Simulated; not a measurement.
Crystal: In2Au.

```xyz
3
Lattice="0.0000 3.2510 3.2510 3.2510 0.0000 3.2510 3.2510 3.2510 0.0000" Properties=species:S:1:pos:R:3 pbc="T T T"
Au    0.0000    0.0000    0.0000
In    4.8765    4.8765    4.8765
In    1.6255    1.6255    1.6255
```

* Program: an electronic-structure code
* Task: relaxation of cell and atoms
* Functional: PBEsol
* Potentials or basis: all-electron LAPW, scalar-relativistic
* Basis error allowed: 0.002 eV/atom
* k mesh: 7 × 7 × 7
* Occupations: fermi-dirac, width 0.05 eV
* Spin: no spin polarisation

At the start: volume 22.91 Å³/atom.

Task: How do energy, volume and symmetry change on relaxing?

Result: Over 4 steps the energy falls by 2.5 meV/atom and the volume is 23.46 Å³/atom (+2.4 %); space group Fm-3m (No. 225, to 0.05 Å).

Step by step:
```
step  energy change (eV)  largest force (eV/Å)  volume (Å³)
   1              0.0000                0.0000        68.72
   2             -0.0054                0.0000        71.24
   3             -0.0075                0.0000        70.38
   4             -0.0075                0.0000        70.38
```

Final structure:
```cif
data_structure
_symmetry_space_group_name_H-M 'P 1'
_symmetry_Int_Tables_number 1
_cell_length_a 4.6344
_cell_length_b 4.6344
_cell_length_c 4.6344
_cell_angle_alpha 60.000
_cell_angle_beta 60.000
_cell_angle_gamma 60.000
_cell_volume 70.38
loop_
_atom_site_label
_atom_site_type_symbol
_atom_site_fract_x
_atom_site_fract_y
_atom_site_fract_z
_atom_site_occupancy
Au1 Au 0.00000 0.00000 0.00000 1
In1 In 0.75000 0.75000 0.75000 1
In2 In 0.25000 0.25000 0.25000 1
```

Time and hardware: the PBEsol cell relaxation behind this (3 atoms in its input) took 21 s of wall time on 2 threads of Arm Neoverse V2, with a peak memory of 0.4 GiB. The command was `dft run input.yaml --threads 2 --pin off --max-ram 8192MiB --backend cpu --events-out ev --progress --plain --runs-dir out`. The host was shared, so the time is rough. The program was a development build.
